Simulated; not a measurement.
## Cu vacancy in Cu₂O

Theory: DFT PBE, scalar-relativistic, plane waves, PAW. Settings: 420 eV cutoff, 2×2×2 k-mesh, Gaussian smearing of 0.02 eV, collinear spin.

Host crystal, relaxed:

```
Cu O
1.0
     4.29822    0.00000    0.00000
     0.00000    4.29822    0.00000
     0.00000    0.00000    4.29822
Cu O
4 2
Direct
  0.25000 0.25000 0.75000
  0.75000 0.25000 0.25000
  0.25000 0.75000 0.25000
  0.75000 0.75000 0.75000
  0.50000 0.50000 0.50000
  0.00000 0.00000 0.00000
```

Supercell of 72 atoms, rows in host cell vectors: 1 -1 -2; -1 -2 -1; -1 1 -2. Atoms relax at the host's cell from a start displaced at random by 0.06 Å near the defect, so other minima may exist. The cell is small, so energies carry finite-size errors of tenths of an eV. The host's Kohn–Sham gap is 0.48 eV. Atoms are taken from and returned to the elements' standard states. Charged cells are corrected for image charges with the computed static dielectric tensor (mean 9.8) and aligned with the host's potential at far atoms (alignment terms reach 0.24 eV). No band-filling term is added, and the Fermi level counts from the host's valence band top.

Starting moments were lost in some runs.

Defect: Cu vacancy set at (0.250, 0.250, 0.750) of the host cell. Before relaxation its nearest neighbours are 2 O at 1.86 Å.

```tsv
charge	E_f at the valence band top (eV)	over the neutral state (eV)	moment (μB)	largest move (Å)	atoms near the site
0	0.33	0.00	0.00	0.08	2 O at 1.78 Å, 6 Cu at 3.00 Å
-1	0.46	0.13	0.00	0.09	2 O at 1.77 Å, 5 Cu at 2.99 Å, 1 Cu at 3.00 Å
```

Among the charges computed the stable one is 0 at the valence band top, changing to -1 at 0.13 eV. In charge 0 the cell has partly filled bands: a level of the defect may be part filled, the carrier may sit in the host's bands, or levels may cross between the k points, so transitions that involve it are doubtful.

Cost: 3 runs of about 2.9 core-hours in all, on Intel Xeon 6975P-C (Granite Rapids) (shared hosts).